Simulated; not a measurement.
# HfOs: frozen-core PAW against all-electron methods

```
CELL_PARAMETERS angstrom
3.24347 0.00000 0.00000
0.00000 3.24347 0.00000
0.00000 0.00000 3.24347
ATOMIC_POSITIONS crystal
Hf 0.00000 0.00000 0.00000
Os 0.50000 0.50000 0.50000
```

Atoms are numbered in the order listed.

The cell is the one relaxed in the Materials Project (mp-11452), not relaxed further here; entries there can be hypothetical.

No spin–orbit coupling, which matters for the heavy atoms here.

Methods: DFT, PBE, PAW with the program's default frozen-core files, scalar-relativistic; DFT, PBE, all-electron PAW with datasets made for the crystal, scalar-relativistic; DFT, PBE, all-electron LAPW, scalar-relativistic.

For PAW: a Γ-centred 10×10×10 k mesh, Fermi–Dirac smearing of 0.08 eV, cutoff 420 eV, no spin polarisation. The crystal-made all-electron datasets (AE datasets) take a cutoff of 460 eV at this cell. LAPW targets a basis error of 0.25 meV/atom. The runs share mesh, smearing and spin set-up. Plane-wave (PAW) pressures include the program's estimate of the Pulay term.

Stress and pressure are positive in compression.

Levels count from the Fermi level.

| quantity | PAW | AE datasets | LAPW |
| --- | --- | --- | --- |
| pressure (GPa) | 3.35 | 3.37 | 3.37 |
| highest filled level at M (eV) | -3.398 | -3.398 | -3.398 |
| lowest empty level at M (eV) | 0.479 | 0.480 | 0.480 |
| highest filled level at Γ (eV) | -1.632 | -1.633 | -1.633 |
| lowest empty level at Γ (eV) | 2.461 | 2.461 | 2.461 |

Time and hardware: 3 timed runs behind this (inputs of 2 atoms) needed 17 to 55 s of wall time each, on one thread (processor not recorded). Launch command: `dft run input.yaml --threads 1 --pin off --max-ram 2048MiB --backend cpu --events-out ev --progress --plain --runs-dir out`. The program was a development build.
